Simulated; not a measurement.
Geometry optimisation: input, command and trajectory.

```yaml
crystal:
  lattice:
    - [1.6368803971, 0.9450533379, 6.2098002233]
    - [-1.6368803971, 0.9450533379, 6.2098002233]
    - [0.0, -1.8901066758, 6.2098002232]
  atoms:
    - { symbol: K, position: [0.0, 0.0, 0.0] }
    - { symbol: Sc, position: [0.5, 0.5, 0.5] }
    - { symbol: O, position: [0.774196376, 0.774196376, 0.774196376] }
    - { symbol: O, position: [0.225803624, 0.225803624, 0.225803624] }
basis:
  ecutwfc: 420
kpoints:
  mp_grid: { grid: [9, 9, 9] }
hamiltonian:
  xc: pbe
scf:
  occupations: { method: gaussian, width: 0.02 }
output:
  forces: true
  stress: true
  eigenvalues: true
relax:
  adjacent_minimum: "off"
  f_tol: 0.01
  max_steps: 30
  cell: { stress_tol: 0.1, fix: [volume] }
```

```bash
dft run input.yaml --threads 1 --pin off --max-ram 2560MiB --backend cpu --events-out ev --progress --plain --runs-dir out
```

Level of theory: DFT PBE, scalar-relativistic, plane waves, PAW.

The volume is held at 1.03 times that of the relaxed cell.

Of 5 frames 4 are shown, positions in Å and forces in eV/Å; the SCF threshold varies from step to step. Steps run on the plane waves of an earlier cell, with a Pulay correction in the pressure. The basis is chosen afresh for the last frame, the zero of the energies, and at times for earlier ones too; energy and pressure step there, also at an unchanged geometry.

```xyz
4
Lattice="1.6369 0.9451 6.2098 -1.6369 0.9451 6.2098 0.0000 -1.8901 6.2098" Properties=species:S:1:pos:R:3:forces:R:3 pbc="T T T" step=1 free_energy_over_end_meV_per_atom=0.60 pressure_GPa=-3.13
K     0.0000    0.0000    0.0000    0.0000    0.0000    0.0000
Sc    0.0000    0.0000    9.3147    0.0000    0.0000    0.0000
O     0.0000    0.0000   14.4228    0.0000    0.0000    0.1791
O     0.0000    0.0000    4.2066    0.0000    0.0000   -0.1791
4
Lattice="1.6356 0.9443 6.2196 -1.6356 0.9443 6.2196 0.0000 -1.8886 6.2196" Properties=species:S:1:pos:R:3:forces:R:3 pbc="T T T" step=2 free_energy_over_end_meV_per_atom=0.05 pressure_GPa=-2.55
K     0.0000    0.0000    0.0000    0.0000    0.0000    0.0000
Sc    0.0000    0.0000    9.3294    0.0000    0.0000    0.0000
O     0.0000    0.0000   14.4623    0.0000    0.0000   -0.0571
O     0.0000    0.0000    4.1964    0.0000    0.0000    0.0571
4
Lattice="1.6348 0.9438 6.2259 -1.6348 0.9438 6.2259 0.0000 -1.8877 6.2259" Properties=species:S:1:pos:R:3:forces:R:3 pbc="T T T" step=3 free_energy_over_end_meV_per_atom=0.00 pressure_GPa=-2.67
K     0.0000    0.0000    0.0000    0.0000    0.0000    0.0000
Sc    0.0000    0.0000    9.3388    0.0000    0.0000    0.0000
O     0.0000    0.0000   14.4730    0.0000    0.0000    0.0032
O     0.0000    0.0000    4.2046    0.0000    0.0000   -0.0032
4
Lattice="1.6354 0.9442 6.2209 -1.6354 0.9442 6.2209 0.0000 -1.8884 6.2209" Properties=species:S:1:pos:R:3:forces:R:3 pbc="T T T" step=5 free_energy_over_end_meV_per_atom=0.00 pressure_GPa=-2.68
K     0.0000    0.0000    0.0000    0.0000    0.0000    0.0000
Sc    0.0000    0.0000    9.3313    0.0000    0.0000    0.0000
O     0.0000    0.0000   14.4614    0.0000    0.0000    0.0019
O     0.0000    0.0000    4.2013    0.0000    0.0000   -0.0019
```

Time: 30 s on 1 thread of Arm Neoverse V1 (shared host), peak memory 0.39 GiB.